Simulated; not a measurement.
# Na₃SO₄F: relaxation

input.yaml:

```yaml
crystal:
  lattice:
    - [4.881821, 0.0, 0.0]
    - [-0.153345, 4.879413, 0.0]
    - [-0.153345, -0.158241, 4.876844]
  atoms:
    - { symbol: Na, position: [0.5, 0.5, 0.0] }
    - { symbol: Na, position: [0.0, 0.5, 0.5] }
    - { symbol: Na, position: [0.5, 0.0, 0.5] }
    - { symbol: S, position: [0.496, 0.496, 0.496] }
    - { symbol: O, position: [0.315, 0.315, 0.315] }
    - { symbol: O, position: [0.671, 0.671, 0.325] }
    - { symbol: O, position: [0.325, 0.671, 0.671] }
    - { symbol: O, position: [0.671, 0.325, 0.671] }
    - { symbol: F, position: [0.0, 0.0, 0.0] }
  symmetry: { tolerance: 0.0003 }
kpoints:
  mp_grid: { grid: [5, 5, 5], shift: [0, 0, 0] }
magnetization:
  spin_polarized: false
scf:
  occupations: { method: fermi_dirac }
  lower_state_search: "off"
hamiltonian:
  pseudopotentials: { kind: paw }
  xc: pbe
basis:
  ecutwfc: 420
  fft_grid_basis: typed
relax:
  max_steps: 60
  cell: { p_target: 0.0 }
  f_tol: 0.03
output:
  forces: true
  stress: true
  eigenvalues: true
  populations: true
  elf: true
  write_potential: true
  volumetric_format: npy
  dos:
    e_range: [-12, 8]
    de: 0.05
    projected: { site_lists: { F: [F], Na: [Na], O: [O], S: [S] } }
  bader: false
checkpoint:
  read: saved_state
```

The command:

```bash
dft run input.yaml --threads 2 --pin off --max-ram 3584MiB --backend cpu --events-out ev --progress --plain --runs-dir out
```

Origin of the cell: a database entry, scaled a little.

The smearing width isn't typed, so it takes its default of 0.1 eV.

The saved state is a converged single point of the same cell.

Output (shortened):

```
SCF iter   1: F=—  HF=-8437.479179 eV  Δρ=6.55e-4  dr2=1.96e-4
SCF iter   2: F=—  HF=-8437.481024 eV  Δρ=3.23e-4  dr2=3.79e-5
SCF iter   3: F=—  HF=-8437.481398 eV  Δρ=1.50e-4  dr2=1.20e-5
SCF iter   4: F=—  HF=-8437.481532 eV  Δρ=5.01e-5  dr2=2.42e-6
SCF iter   5: F=—  HF=-8437.481539 eV  Δρ=1.71e-5  dr2=1.58e-7
SCF iter   6: F=-8437.481541 eV  HF=-8437.481540 eV  Δρ=7.14e-6  dr2=2.48e-8
relax step   1: F+E_penalty+E_count = -8437.481541 eV  Δ(F+E_penalty+E_count) = +0.000e0 eV  max|allowed force component| = 8.546e-1 eV/Å  Δτ_max = 0.0000 Å  P = +28.085 GPa  Ω = 116.168 Å³ […]
relax step   2: F+E_penalty+E_count = -8439.518644 eV  Δ(F+E_penalty+E_count) = -2.037e0 eV  max|allowed force component| = 5.104e-1 eV/Å  Δτ_max = 0.1212 Å  P = +15.232 GPa  Ω = 131.634 Å³ […]
relax step   3: F+E_penalty+E_count = -8440.598333 eV  Δ(F+E_penalty+E_count) = -1.080e0 eV  max|allowed force component| = 3.121e-1 eV/Å  Δτ_max = 0.0676 Å  P = +5.138 GPa  Ω = 150.541 Å³  e […]
relax step   4: F+E_penalty+E_count = -8440.756846 eV  Δ(F+E_penalty+E_count) = -1.585e-1 eV  max|allowed force component| = 2.127e-1 eV/Å  Δτ_max = 0.1726 Å  P = +0.629 GPa  Ω = 160.045 Å³ […]
relax step   5: F+E_penalty+E_count = -8440.843076 eV  Δ(F+E_penalty+E_count) = -8.623e-2 eV  max|allowed force component| = 2.409e-1 eV/Å  Δτ_max = 0.1908 Å  P = -0.475 GPa  Ω = 161.456 Å³ […]
relax step   6: F+E_penalty+E_count = -8440.973298 eV  Δ(F+E_penalty+E_count) = -1.302e-1 eV  max|allowed force component| = 3.158e-1 eV/Å  Δτ_max = 0.1952 Å  P = -0.725 GPa  Ω = 161.954 Å³ […]
relax step   7: F+E_penalty+E_count = -8441.154239 eV  Δ(F+E_penalty+E_count) = -1.809e-1 eV  max|allowed force component| = 3.786e-1 eV/Å  Δτ_max = 0.1953 Å  P = -0.750 GPa  Ω = 162.221 Å³ […]
relax step   8: F+E_penalty+E_count = -8441.372641 eV  Δ(F+E_penalty+E_count) = -2.184e-1 eV  max|allowed force component| = 3.863e-1 eV/Å  Δτ_max = 0.1955 Å  P = -0.617 GPa  Ω = 162.404 Å³ […]
relax step   9: F+E_penalty+E_count = -8441.586892 eV  Δ(F+E_penalty+E_count) = -2.143e-1 eV  max|allowed force component| = 3.979e-1 eV/Å  Δτ_max = 0.1954 Å  P = -0.377 GPa  Ω = 162.684 Å³ […]
relax step  10: F+E_penalty+E_count = -8441.872705 eV  Δ(F+E_penalty+E_count) = -2.858e-1 eV  max|allowed force component| = 3.537e-1 eV/Å  Δτ_max = 0.1966 Å  P = +0.643 GPa  Ω = 162.039 Å³ […]
relax step  11: F+E_penalty+E_count = -8441.936049 eV  Δ(F+E_penalty+E_count) = -6.334e-2 eV  max|allowed force component| = 6.290e-1 eV/Å  Δτ_max = 0.0890 Å  P = +0.630 GPa  Ω = 161.981 Å³ […]
relax step  12: F+E_penalty+E_count = -8441.988034 eV  Δ(F+E_penalty+E_count) = -5.198e-2 eV  max|allowed force component| = 4.670e-1 eV/Å  Δτ_max = 0.1530 Å  P = +0.085 GPa  Ω = 164.854 Å³ […]
[… 13 lines left out …]
relax step  26: F+E_penalty+E_count = -8443.680738 eV  Δ(F+E_penalty+E_count) = -6.208e-3 eV  max|allowed force component| = 2.755e-2 eV/Å  Δτ_max = 0.0109 Å  P = +0.007 GPa  Ω = 211.490 Å³ […]
relax step  27: F+E_penalty+E_count = -8443.716768 eV  Δ(F+E_penalty+E_count) = -3.603e-2 eV  max|allowed force component| = 2.958e-2 eV/Å  Δτ_max = 0.0000 Å  P = +0.094 GPa  Ω = 211.490 Å³  stress off target by 2.90e-1 GPa […]
relax step  28: F+E_penalty+E_count = -8443.720247 eV  Δ(F+E_penalty+E_count) = -3.479e-3 eV  max|allowed force component| = 4.986e-3 eV/Å  Δτ_max = 0.0297 Å  P = +0.001 GPa  Ω = 211.949 Å³ […]
relax step  29: F+E_penalty+E_count = -8443.722089 eV  Δ(F+E_penalty+E_count) = -1.843e-3 eV  max|allowed force component| = 8.125e-2 eV/Å  Δτ_max = 0.0203 Å  P = -0.018 GPa  Ω = 211.364 Å³ […]
relax step  30: F+E_penalty+E_count = -8443.722203 eV  Δ(F+E_penalty+E_count) = -1.134e-4 eV  max|allowed force component| = 1.672e-2 eV/Å  Δτ_max = 0.0008 Å  P = -0.008 GPa  Ω = 211.373 Å³ […]
relax step  31: F+E_penalty+E_count = -8443.724471 eV  Δ(F+E_penalty+E_count) = -2.268e-3 eV  max|allowed force component| = 1.766e-2 eV/Å  Δτ_max = 0.0000 Å  P = +0.009 GPa  Ω = 211.373 Å³  stress off target by 1.10e-1 GPa […]
relax step  32: F+E_penalty+E_count = -8443.726314 eV  Δ(F+E_penalty+E_count) = -1.844e-3 eV  max|allowed force component| = 4.595e-3 eV/Å  Δτ_max = 0.0161 Å  P = +0.011 GPa  Ω = 211.060 Å³ […]
relax step  33: F+E_penalty+E_count = -8443.726936 eV  Δ(F+E_penalty+E_count) = -6.222e-4 eV  max|allowed force component| = 2.975e-3 eV/Å  Δτ_max = 0.0078 Å  P = +0.007 GPa  Ω = 210.809 Å³ […]
relax step  34: F+E_penalty+E_count = -8443.726914 eV  Δ(F+E_penalty+E_count) = +2.271e-5 eV  max|allowed force component| = 2.932e-3 eV/Å  Δτ_max = 0.0000 Å  P = +0.003 GPa  Ω = 210.809 Å³  stress off target by 6.28e-2 GPa […]
relax step  35: F+E_penalty+E_count = -8443.727700 eV  Δ(F+E_penalty+E_count) = -7.858e-4 eV  max|allowed force component| = 5.527e-3 eV/Å  Δτ_max = 0.0115 Å  P = +0.005 GPa  Ω = 210.537 Å³ […]
relax step  36: F+E_penalty+E_count = -8443.727235 eV  Δ(F+E_penalty+E_count) = +4.643e-4 eV  max|allowed force component| = 5.530e-3 eV/Å  Δτ_max = 0.0000 Å  P = +0.002 GPa  Ω = 210.537 Å³  stress off target by 3.57e-2 GPa […]
WARN: The output density's exchange-correlation potential varies sharply where the density is thin. Do not read a vacuum level from v_tot or v_xc, or from such a field of the output density. […]
SCF 36 converged in 7 iterations: F = -8443.727235 eV  dr2 = 8.89e-12
basis re-selected at this cell: Δ(F+E_penalty+E_count) = +4.643e-4 eV, ΔP = -0.003 GPa vs the last step (what re-selecting the basis moved, of the pressure what is left beyond the Pulay corre […]
SCF converged after 7 iterations
Free energy (F): -8443.727235 eV
Harris-Foulkes:  -8443.727235 eV  (|F-HF|=1.46e-11)
Internal energy: -8443.727235 eV  (E = F + TS)
E sigma→0 (E₀):  -8443.727235 eV
Fermi energy:    1.003511 eV
--- Per-component energies (eV) ---
  E_band       = -1022.580694
  E_kinetic    = 1395.373638
  E_local      = -9535.044064  (includes V_loc(G=0)·N_el)
  E_nonlocal   = 636.641242
  E_hartree    = 3769.093739
  E_xc         = -593.536569
  E_vxc        = -722.707464  (∫ρ·V_xc dr)
  E_paw        = -2223.844902  (= ΣΔE_a)
  E_vpaw       = -335.042950  (= ΣTr[D̂ρ^β])
  E_aug_tail   = 0.011627  (compensation charges beyond the density's cutoff)
  E_ewald      = -1892.421945
  E_smearing   = -0.000000  (= −TS)
  Σ components = -8443.727235   (vs F -8443.727235, Δ=0.00e0)
--- Forces (eV/Å), atoms counted from 1 ---
  atom   1  Na     0.001225     0.001264     0.005530
  atom   2  Na     0.005445     0.001397     0.001443
  atom   3  Na     0.001225     0.005486     0.001443
  atom   4  S     -0.003817    -0.003939    -0.004068
  atom   5  O     -0.003651    -0.003767    -0.003891
  atom   6  O      0.000651     0.000672    -0.003693
  atom   7  O     -0.003732     0.000535     0.000552
  atom   8  O      0.000651    -0.003713     0.000552
  atom   9  F      0.001998     0.002062     0.002130
  max |Σ_I F_I| component: 3.45e-6 eV/Å
--- Stress (GPa, compression-positive) ---
        0.000863       0.016351       0.016890
        0.016351       0.001891       0.017429
        0.016890       0.017429       0.003022
  P = ⅓ Tr σ = 0.0019 GPa (0.019 kbar)
--- Relaxed structure (30 steps of the walk, 30 accepted, 6 SCFs on fresh bases) ---
  F+E_penalty+E_count = -8443.727235 eV   max|allowed force component| = 5.530e-3 eV/Å   (the final SCF, on the basis selected at the relaxed cell)
  cell:  # Å, volume = 210.5372 Å³
    - [5.950645, 0.355125, 0.366835]
    - [0.168032, 5.958864, 0.366836]
    - [0.168032, 0.173395, 5.967626]
  atoms:
    - { symbol: Na, position: [0.572846, 0.572846, -0.007176] }
    - { symbol: Na, position: [-0.007176, 0.572846, 0.572846] }
    - { symbol: Na, position: [0.572846, -0.007176, 0.572846] }
    - { symbol: S, position: [0.508101, 0.508101, 0.508101] }
    - { symbol: O, position: [0.374829, 0.374829, 0.374829] }
    - { symbol: O, position: [0.654856, 0.654856, 0.350515] }
    - { symbol: O, position: [0.350515, 0.654856, 0.654856] }
    - { symbol: O, position: [0.654856, 0.350515, 0.654856] }
    - { symbol: F, position: [-0.203675, -0.203675, -0.203675] }
--- Löwdin populations: 9 sites ---
  site symbol       q [e]
     0     Na      8.1842
     1     Na      8.1842
     2     Na      8.1842
     3      S      3.5954
     4      O      6.8373
     5      O      6.8494
     6      O      6.8494
     7      O      6.8494
     8      F      7.7937
  spilling = 0.010514 (of n_electrons = 64.000000)
```

The starting structure.

Space group R3m (No. 160); the run's cell has a = 4.882 Å, b = 4.882 Å, c = 4.882 Å, α = 91.80°, β = 91.80°, γ = 91.80°. Shortest distances: O–S 1.48 Å, Na–O 1.92 Å, O–O 2.42 Å, Na–S 2.42 Å, F–O 2.58 Å, Na–Na 3.40 Å.

After:

Space group R3m (No. 160); the run's cell has a = 5.973 Å, b = 5.973 Å, c = 5.973 Å, α = 84.77°, β = 84.77°, γ = 84.77°. Shortest distances: O–S 1.50 Å, F–Na 2.17 Å, Na–O 2.34 Å, O–O 2.45 Å, Na–S 3.02 Å, F–O 3.08 Å.

```yaml
Free_energy_lowered_by: 694.0 meV/atom
Volume_change: 81.23 %
Final_pressure: 0.00 GPa
Relaxation_steps_listed: 36
Formation_energy_elements_under_the_same_functional_gases_as_molecules_uncorrected: -1.884 eV/atom
```

Caveats: the exchange-correlation potential is rough where the density is thin; the relaxation held the start's symmetry, so the end may be a saddle point.

Time: 5 min on 2 threads of Arm Neoverse V1, on a shared host, peak memory 0.5 GiB, from a saved density.
